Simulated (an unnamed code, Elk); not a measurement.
YRh: Kohn–Sham core eigenvalues

```yaml
crystal:
  lattice:
    - [3.40700, 0.00000, 0.00000]
    - [0.00000, 3.40700, 0.00000]
    - [0.00000, 0.00000, 3.40700]
  atoms:
    - { symbol: Y, position: [0.50000, 0.50000, 0.50000] }
    - { symbol: Rh, position: [0.00000, 0.00000, 0.00000] }
```

Atoms are numbered in the order listed.

The cell is COD entry 2310893, as deposited and not checked against the literature; nothing was relaxed.

Method: Elk 11.2.3 with local patches, DFT, PBE, all-electron APW+lo, Dirac cores, scalar-relativistic bands.

Numerical set-up: a Γ-centred 9×9×9 k mesh, Fermi–Dirac smearing of 0.0272 eV, R·Kmax = 8 on the mean sphere radius, lmax = 10, no spin polarisation; the unnamed code's LAPW agrees with Elk's plain run of this crystal in finding no gap (where the two part, Elk's levels and gaps are left out).

Levels are Kohn–Sham eigenvalues in eV below the Fermi level. Cores are solved by the Dirac equation on point nuclei, without Breit or QED terms; the bands are scalar-relativistic. These are initial-state values: measured binding energies are usually larger (except deep s levels of the heaviest atoms), while splittings and shifts carry over better.

Rh2 (sphere radius 2.57 bohr, 44.04 e inside): 1s 23022.6, 2s 3333.5, 2p1/2 3086.0, 2p3/2 2941.4, 3s 592.24, 3p1/2 495.40, 3p3/2 470.52, 3d3/2 299.12, 3d5/2 294.22

(1) List the core levels of Y1.

(2) What are the spin–orbit splittings of the core shells of Y1?

Shifts from these values (positive: deeper below the Fermi level) under changes of the run:

| change | Y1 1s (eV) | Y1 3d5/2 (eV) | Rh2 1s (eV) | Rh2 3d5/2 (eV) |
| --- | --- | --- | --- | --- |
| functional LDA | -25.40 | +0.06 | -30.06 | +0.14 |
| volume scaled by 1.03 | +0.11 | +0.10 | -0.04 | -0.05 |
| volume scaled by 0.9405 | -0.22 | -0.21 | +0.08 | +0.10 |
| volume scaled by 1.06 | +0.21 | +0.20 | -0.08 | -0.10 |
| functional AM05 | ? | -0.01 | ? | +0.09 |
| volume scaled by 0.97 | -0.11 | -0.10 | +0.04 | +0.05 |

(3) What belongs in the row "functional AM05", column "Y1 1s (eV)"?

(4) What belongs in the row "functional AM05", column "Rh2 1s (eV)"?

Results:

(1) 1s 16854.4, 2s 2304.1, 2p1/2 2102.7, 2p3/2 2025.9, 3s 362.73, 3p1/2 288.65, 3p3/2 276.65, 3d3/2 146.34, 3d5/2 144.20.

(2) 2p 76.8 eV, 3p 12.0 eV, 3d 2.1 eV.

(3) -23.51.

(4) -27.87.

Wall-clock times with 2 atoms in the input: unnamed code, 20 s. They ran on one thread of various Arm Neoverse and Intel Xeon processors (where recorded). Some hosts were shared, so the times are rough. The unnamed code was a development build.
